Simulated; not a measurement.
CrClO:

```
CELL_PARAMETERS angstrom
3.19008 0.00000 0.00000
0.00000 3.86656 0.00000
0.00000 0.00000 7.95246
ATOMIC_POSITIONS crystal
Cr 0.50000 0.50000 0.89396
Cr 0.00000 0.00000 0.10604
Cl 0.50000 0.00000 0.31858
Cl 0.00000 0.50000 0.68142
O 0.00000 0.50000 0.05218
O 0.50000 0.00000 0.94782
```

The cell is a database's computed one.

Alike in all runs: program unnamed; functional PBEsol; potentials or basis built-in PAW; cutoff 420 eV (not typed: the program's choice for these potentials); k mesh 8 × 7 × 4; occupations fermi-dirac, width 0.05 eV.

The same cell was started in several ways:

| start | free energy over the lowest (meV/atom) | net moment (μB) | site or absolute moments (μB) | gap |
| --- | --- | --- | --- | --- |
| collinear spin, ferromagnetic start of up to 3 μB | 0.0 | 6.00 | Cr +2.40; Cl +0.01; O +0.00 | 0.59 eV |
| collinear spin, ferromagnetic start of up to 4.5 μB | 0.0 | 6.00 | Cr +2.40; Cl +0.01; O +0.00 | 0.59 eV |
| collinear spin, ferrimagnetic start of up to 3 μB | 2.2 | 0.00 | Cr +2.34, -2.34; Cl -0.00, +0.00; O -0.01, +0.01 | 1.06 eV |
| collinear spin, antiferromagnetic start of up to 3 μB | 2.2 | 0.00 | Cr +2.34, -2.34; Cl -0.00, +0.00; O -0.01, +0.01 | 1.06 eV |
| collinear spin, random start of up to 2.85 μB | 0.0 | 6.00 | Cr +2.40; Cl +0.01; O +0.00 | 0.59 eV |
| no spin polarisation | 441.8 | - | - | none (metal or under the smearing width) |

The spin-polarised runs without a constraint all converged, yet they end up to 2 meV/atom apart: a converged run can sit in a state that isn't the lowest. Allowing spin polarisation gains 442 meV/atom. A still lower state may exist.

Caveats: odd divisions of the mesh miss points on the zone boundary, where band edges often lie, so the gap on the mesh can be too wide (some runs); the magnetic or orbital state may not be the lowest (some runs); semilocal functionals often make such compounds metallic where correlation or magnetic order opens a gap, which also shifts bond lengths (some runs).

Cost: 6 timed runs behind this (PBEsol single point; inputs of 6 atoms) took 3 to 21 s of wall time each (median 11 s), on 2 threads of Intel Xeon 6975P-C (Granite Rapids). Launch command: `dft run input.yaml --threads 2 --pin off --max-ram 5632MiB --backend cpu --events-out ev --progress --plain --runs-dir out`. The hosts were shared with other jobs. The program was a development build.
